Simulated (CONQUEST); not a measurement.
## Au under changes of volume

One of the cells (16.855 Å³/atom); the others are scaled copies at fixed shape and fractional positions:

```xyz
2
Lattice="2.8779 0.0000 0.0000 0.0000 2.8779 0.0000 0.0000 0.0000 4.0700" Properties=species:S:1:pos:R:3 pbc="T T T"
Au    0.0000    0.0000    0.0000
Au    1.4390    1.4390    2.0350
```

| Property | Result |
| --- | --- |
| Program | CONQUEST 1.3 |
| Functional | PBE |
| Potentials or basis | PseudoDojo NC PBE, SZ, grid of 32 × 32 × 40 points |
| k mesh | 9 × 9 × 7 |
| Occupations | fermi-dirac, width 0.05 eV |
| Spin | no spin polarisation |

| volume (Å³/atom) | energy over the lowest point (meV/atom) | pressure (GPa) |
| --- | --- | --- |
| 15.843 | 462.97 | 54.8 |
| 16.181 | ? | ? |
| 16.518 | 261.68 | 41.4 |
| 16.855 | 180.62 | 35.7 |
| 17.192 | 110.99 | 30.7 |
| 17.529 | 51.11 | 26.4 |
| 17.866 | 0.00 | 22.3 |

Problem. What does the run at 16.181 Å³/atom give?

Solution. Energy over the lowest point 355.28 meV/atom; pressure 47.7 GPa.

Worked out: A Birch-Murnaghan fit of order 3 (a polynomial in V^(-2/3)) to the other rows has no minimum within the range. It gives 355.06 meV/atom at 16.181 Å³/atom, against the run's 355.28, and -dE/dV = 47.6 GPa, against 47.7.

Energies are extrapolated to zero smearing.

Caveats: the atomic basis is small; the basis of atomic orbitals isn't converged, which shifts pressures, moduli and gaps; the run breaks the cell's symmetry a little.

Cost: 7 timed runs behind this (PBE equation of state) needed 13 to 15 s of wall time each (median 14 s), on one thread of Intel Xeon Platinum 8559C (Emerald Rapids). Launch command: `Conquest`. The hosts were shared with other jobs, which can slow a run.
